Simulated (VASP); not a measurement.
## CrClO: relaxation of cell and atoms with PBE+D3(BJ)+U

CrClO:

```xyz
6
Lattice="3.2286 0.0000 0.0000 0.0000 3.9160 0.0000 0.0000 0.0000 7.7662" Properties=species:S:1:pos:R:3 pbc="T T T"
Cr    0.0000    0.0000    0.8568
Cr    1.6143    1.9580    6.9094
Cl    0.0000    1.9580    5.2027
Cl    1.6143    0.0000    2.5635
O     1.6143    0.0000    7.3453
O     0.0000    1.9580    0.4209
```

The cell is a database's computed one.

```yaml
Program: VASP 6.6.1
Task: relaxation of cell and atoms
Functional: PBE
Dispersion: D3(BJ)
Potentials_or_basis: VASP PAW PBE potentials, release 64 (Cr_pv, Cl, O)
Cutoff: 600 eV
k_mesh: 8 × 8 × 4
Occupations: gaussian, width 0.03 eV
Spin: collinear spin, ferromagnetic start
Starting_moments: "[3.0, 3.0, 0.0, 0.0, 0.0, 0.0] μB"
Hubbard_terms: Cr d U = 3.7 eV
Further_INCAR_settings: ALGO = Normal; EDIFF = 1e-07; AMIX = 0.2; BMIX = 0.0001; IBRION = 2; EDIFFG = -0.005; NSW = 90; ISIF = 3
```

```yaml
Relaxed_volume: 16.38 Å³/atom
Relaxed_cell: a = 3.229 Å, b = 3.916 Å, c = 7.772 Å, α = 90.00°, β = 90.00°, γ = 90.00°
Space_group_after_relaxing_to_0.05_Å: Pmmn (No. 59)
Energy_gained_by_relaxing: 0.0 meV/atom
Ionic_steps: 8
Pressure_after_relaxing: 0.0 GPa
Largest_force_after_relaxing: 0.004 eV/Å
Band_gap_on_the_k_mesh: 1.97 eV, indirect (least direct gap 2.09 eV)
Net_moment: 6.00 μB per cell
Site_moments: Cr +2.99; Cl -0.04; O -0.06 μB
Valence_electrons_inside_the_program's_atomic_spheres: Cr 10.53; Cl 5.15; O 5.04
Dispersion_energy_per_atom: -0.193 eV
```

Forces in eV/Å, atoms in the order of the input:
```
Cr   0.000  0.000  0.000
Cr   0.000  0.000  0.000
Cl   0.000  0.000  0.002
Cl   0.000  0.000 -0.002
O    0.000  0.000  0.004
O    0.000  0.000 -0.004
```

Final structure:
```yaml
crystal:
  lattice:
    - [3.22923, 0.00000, 0.00000]
    - [0.00000, 3.91587, 0.00000]
    - [0.00000, 0.00000, 7.77181]
  atoms:
    - { symbol: Cr, position: [0.00000, 0.00000, 0.11013] }
    - { symbol: Cr, position: [0.50000, 0.50000, 0.88987] }
    - { symbol: Cl, position: [0.00000, 0.50000, 0.67030] }
    - { symbol: Cl, position: [0.50000, 0.00000, 0.32970] }
    - { symbol: O, position: [0.50000, 0.00000, 0.94571] }
    - { symbol: O, position: [0.00000, 0.50000, 0.05429] }
```

Levels at points of the mesh, in eV from the valence-band top:
Spin up:
```
           k point  band 24  band 25  band 26  band 27  band 28  band 29  band 30  band 31  band 32  band 33
(0.00, 0.00, 0.00)    -1.83    -1.02    -0.95    -0.34    -0.21     2.16     2.59     2.87     2.91     5.52
(0.50, 0.00, 0.00)    -1.69    -1.16    -1.16    -0.62    -0.62     2.16     2.16     2.74     2.74     5.55
(0.00, 0.50, 0.00)    -1.50    -0.89    -0.89    -0.67    -0.67     2.99     2.99     3.24     3.24     5.55
(0.50, 0.50, 0.00)    -1.82    -1.50    -1.50    -0.91    -0.91     2.75     2.75     3.64     3.64     5.55
(0.00, 0.00, 0.50)    -1.70    -1.13    -1.08    -0.57     0.00     2.09     2.64     2.81     2.98     5.55
(0.50, 0.00, 0.50)    -1.75    -1.18    -1.18    -0.60    -0.60     2.10     2.10     2.87     2.87     5.55
(0.00, 0.50, 0.50)    -1.29    -0.89    -0.89    -0.73    -0.73     2.99     2.99     3.14     3.14     5.55
(0.50, 0.50, 0.50)    -1.77    -1.50    -1.50    -0.97    -0.97     2.70     2.70     3.62     3.62     5.55
```
Spin down:
```tsv
k point	band 20	band 21	band 22	band 23	band 24	band 25
(0.00, 0.00, 0.00)	-1.43	-1.38	-1.07	3.36	3.54	3.73
(0.50, 0.00, 0.00)	-2.23	-1.23	-1.23	3.71	3.71	3.99
(0.00, 0.50, 0.00)	-1.92	-1.44	-1.44	3.43	3.43	4.17
(0.50, 0.50, 0.00)	-2.42	-1.77	-1.77	3.98	3.98	4.33
(0.00, 0.00, 0.50)	-1.52	-1.49	-1.19	3.43	3.54	3.69
(0.50, 0.00, 0.50)	-2.21	-1.23	-1.23	3.74	3.74	4.02
(0.00, 0.50, 0.50)	-1.44	-1.27	-1.27	3.44	3.44	4.16
(0.50, 0.50, 0.50)	-2.49	-1.69	-1.69	3.88	3.88	4.33
```

Eigenvalues of the final occupation matrices:
```tsv
site	spin	trace	eigenvalues
site 1 d	1	3.45	0.30 0.31 0.94 0.95 0.95
site 1 d	2	0.52	0.04 0.04 0.05 0.19 0.19
site 2 d	1	3.45	0.30 0.31 0.94 0.95 0.95
site 2 d	2	0.52	0.04 0.04 0.05 0.19 0.19
```

Wall time 10 min on 2 MPI ranks on Intel(R) Xeon(R) 6975P-C (Granite Rapids) (shared host), peak memory 0.58 GiB a rank.

Caveat: only a ferromagnetic start was run, and an antiferromagnetic order may lie lower in energy. A k mesh can miss the band edges.
